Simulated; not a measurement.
Free-standing sheet of GaSe:

```xyz
4
Lattice="3.7701 0.0000 0.0000 -1.8851 3.2650 0.0000 0.0000 0.0000 35.5910" Properties=species:S:1:pos:R:3 pbc="T T F"
Se    0.0000    2.1767   15.3916
Ga    1.8851    1.0883   16.5733
Ga    1.8851    1.0883   19.0187
Se    0.0000    2.1767   20.2004
```

Method: DFT PBE+D3(BJ), scalar-relativistic, plane waves, PAW. Cutoff 420 eV; k points 12×12×1 on the computed 4-atom cell (Γ-centred); Gaussian smearing, width 0.02 eV; no spin polarisation. No periodic images along c.

Without a field its gap is 2.05 eV.

Q: An external electric field is applied along +c with the atoms held. How do the gap, the energy and the largest force respond?

A:
```
field (V/Å) gap  ΔE (meV/cell) largest force (eV/Å)
      -0.20  2.05 eV           -9.2                 0.032
      +0.10  2.05 eV           -2.3                 0.016
      +0.20  2.05 eV           -9.2                 0.032
      +0.35  2.04 eV          -28.3                 0.057
```

Timing: 6 timed runs behind this (inputs of 4 atoms) needed 49 s to 2.5 min of wall time each (median 64 s), on 1 to 2 threads of Arm Neoverse V2 or Intel Xeon at 2.5 GHz (Skylake/Cascade Lake). The hosts were shared, so the times are rough. The program was a development build.
